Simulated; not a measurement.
# S₂O₅F₂: gradients before and after relaxing the atoms

Start: a structure deposited in the COD, atoms as given.

Space group P-42_1c (No. 114); a = 7.5214, c = 9.2610 Å.

```csv
site,Wyckoff,site symmetry,x,y,z
S,8e,1,0.6717,0.0779,0.1370
O9,4d,2..,0.5000,0.0000,0.2194
O13,8e,1,0.7064,0.9766,0.0131
O21,8e,1,0.7935,0.1132,0.2470
F,8e,1,0.5925,0.2538,0.0876
```

One atom of each set is listed.

Level of theory: DFT, PBE, plane waves and PAW, scalar-relativistic, 420 eV cutoff, Γ-centred 3×3×3 k-points, Fermi–Dirac smearing 0.02 eV.

The largest force at the start is 1.9 eV/Å. Relaxing the ions at fixed cell moves them by 0.059 Å at most (atom 31, F) and 0.041 Å rms.

```json
{"site": "S", "moved (Å)": "0.026", "first shell before": "3 O at 1.40–1.61 Å, 1 F at 1.52 Å", "first shell after": "3 O at 1.42–1.64 Å, 1 F at 1.56 Å", "V_zz before (10²¹ V/m²)": "-10.74", "η before": "0.35"}
{"site": "O9", "moved (Å)": "0.020", "first shell before": "2 S at 1.61 Å, angle 123°", "first shell after": "2 S at 1.64 Å, angle 123°", "V_zz before (10²¹ V/m²)": "16.97", "η before": "0.63"}
{"site": "O13", "moved (Å)": "0.033", "first shell before": "1 S at 1.40 Å", "first shell after": "1 S at 1.42 Å", "V_zz before (10²¹ V/m²)": "10.95", "η before": "0.13"}
{"site": "O21", "moved (Å)": "0.047", "first shell before": "1 S at 1.40 Å", "first shell after": "1 S at 1.42 Å", "V_zz before (10²¹ V/m²)": "10.68", "η before": "0.19"}
{"site": "F", "moved (Å)": "0.059", "first shell before": "1 S at 1.52 Å", "first shell after": "1 S at 1.56 Å", "V_zz before (10²¹ V/m²)": "23.5", "η before": "0.10"}
```

Q: What are V_zz and η after the relaxation?

A: 

| site | V_zz after | η after | change of V_zz |
| --- | --- | --- | --- |
| S | -9.97 | 0.34 | +0.77 |
| O9 | 17.25 | 0.71 | +0.28 |
| O13 | 12.06 | 0.12 | +1.11 |
| O21 | 11.99 | 0.17 | +1.31 |
| F | 24.9 | 0.09 | +1.37 |

The largest change of V_zz is on F, from 23.5 to 24.9. In per cent, |V_zz| changes by -7 on S, +2 to +12 on O, +6 on F (all sites that start above 0.5).

Time and hardware: of two timed runs behind this (inputs of 36 atoms), the shorter took 51 s of wall time and the longer 3.2 min, on one thread of Intel Xeon Platinum 8488C (Sapphire Rapids). Launch command: `dft run input.yaml --threads 1 --pin off --max-ram 3072MiB --backend cpu --events-out ev --progress --plain --runs-dir out`. The hosts were shared, and the program was a development build.
